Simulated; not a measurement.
**Ti2Cd: properties at the relaxed cell**

The task here is to estimate one member of a computed series from the others.

Method: DFT PBE, scalar-relativistic, plane waves, PAW.

1 further run of the same task is left out (set aside as unsound or not needed).

## The structure to begin with

The structure is tetragonal, space group I4/mmm (No. 139). Conventional cell: a = 2.864 Å, b = 2.864 Å, c = 13.526 Å, α = 90.00°, β = 90.00°, γ = 90.00°. Ti (site symmetry 4mm) has 8 Ti at 2.82 to 2.86 Å and 4 Cd at 3.14 Å as nearest neighbours. Cd (site symmetry 4/mmm) has 4 Cd at 2.86 Å and 8 Ti at 3.14 Å as nearest neighbours.

As a file:

```
CELL_PARAMETERS angstrom
-1.43188 1.43188 6.76288
1.43188 -1.43188 6.76288
1.43188 1.43188 -6.76288
ATOMIC_POSITIONS crystal
Ti 0.32245 0.32245 0.00000
Ti 0.67755 0.67755 0.00000
Cd 0.00000 0.00000 0.00000
```

It is the result of an earlier relaxation at this level (volume 18.49 Å³/atom; gap on the mesh: none (metal)).

The first run:

input.yaml reads:

```yaml
crystal:
  lattice:
    - [-1.4174185095, 1.4174185095, 6.6945624123]
    - [1.4174185095, -1.4174185095, 6.6945624123]
    - [1.4174185095, 1.4174185095, -6.6945624123]
  atoms:
    - { symbol: Ti, position: [0.3224463627, 0.3224463627, 0.0] }
    - { symbol: Ti, position: [0.6775536373, 0.6775536373, 0.0] }
    - { symbol: Cd, position: [0.0, 0.0, 0.0] }
basis:
  ecutwfc: 420
kpoints:
  mp_grid: { grid: [20, 20, 20] }
hamiltonian:
  xc: pbe
scf:
  occupations: { method: gaussian, width: 0.1 }
output:
  forces: true
  stress: true
  eigenvalues: true
relax:
  adjacent_minimum: "off"
  f_tol: 0.01
  max_steps: 30
  cell: { stress_tol: 0.1, fix: [volume] }
```

On the command line:

```sh
$ dft run input.yaml --threads 1 --pin off --max-ram 2560MiB --backend cpu --events-out ev --progress --plain --runs-dir out
```

Among the steps run: Point at V/V0 = 0.97; Point at V/V0 = 1.03; Volume × 0.94; Point at V/V0 = 1.06; Point at V/V0 = 0.91; Volume × 1.10; The cell scaled to 0.88 of its volume.

One table of the session follows, with a row left open; its other results are not shown here.

It belongs to the step «Energy against volume». 

| volume (Å³/atom) | energy above the lowest point (meV/atom) | pressure (GPa) |
| --- | --- | --- |
| 16.269 | 95.2 | 15.47 |
| 16.824 | 50.4 | 10.57 |
| 17.379 | 21.1 | 6.43 |
| 17.933 | ? | ? |
| 18.488 | 0.0 | 0.00 |
| 19.042 | 4.4 | -2.50 |
| 19.597 | 16.7 | -4.59 |
| 20.337 | 43.2 | -6.85 |

Estimate the missing values for volume (Å³/atom) = 17.933.

Worked estimate for «energy above the lowest point (meV/atom)». A straight line through the neighbours (17.379, 21.1) and (18.488, 0.0) gives 21.1 + (0.0 − 21.1) × (17.933 − 17.379) / (18.488 − 17.379) = 10.6; a parabola fitted to 4 rows on both sides gives 4.9.

The run gave: energy above the lowest point (meV/atom): 5.0; pressure (GPa): 2.94. In «energy above the lowest point (meV/atom)» the line misses by +5.6 and the parabola by -0.1.

Wall time of the runs with 3 atoms in the input, where recorded: PBE fixed-volume relaxation (7 runs), 86 s to 1.8 min each; PBE cell relaxation, 2.9 min. They ran on one thread of Intel Xeon 6975P-C (Granite Rapids). The times give a sense of scale, and aren't a controlled comparison. The hosts were shared, so the times are rough. The program was a development build.
